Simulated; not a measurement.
The system is MgAu.

```
Au Mg
1.0
     3.25900    0.00000    0.00000
     0.00000    3.25900    0.00000
     0.00000    0.00000    3.25900
Au Mg
1 1
Direct
  0.00000 0.00000 0.00000
  0.50000 0.50000 0.50000
```

Base run:

```yaml
Program: an electronic-structure code
Functional: PBEsol
Potentials_or_basis: built-in PAW
Cutoff: 420 eV
Density_cutoff: 1680 eV
k_mesh: 8 × 8 × 8
Occupations: fermi-dirac, width 0.05 eV
Spin: no spin polarisation
```

Its results: band gap on the k mesh none (metal or under the smearing width); pressure 0.3 GPa.

The run is repeated on the same cell with these changes: spin from no spin polarisation to spin-orbit coupling, no magnetisation; potential files from those of the base run to others of the same set. What comes out?

Band gap on the k mesh none (metal or under the smearing width); pressure -0.7 GPa.

Caveats: the PAW data sets come from PBE, with cores solved anew for the run's functional, which leaves a small shift of forces and pressure.

Not every run made on this cell is shown here.

Wall-clock times with 2 atoms in the input: PBEsol single point, 1.5 s on 2 threads of Arm Neoverse V1; PBEsol band structure with spin-orbit coupling, 9 s on 2 threads of Arm Neoverse V2. This isn't a like-for-like benchmark. The hosts were shared, and the program was a development build.
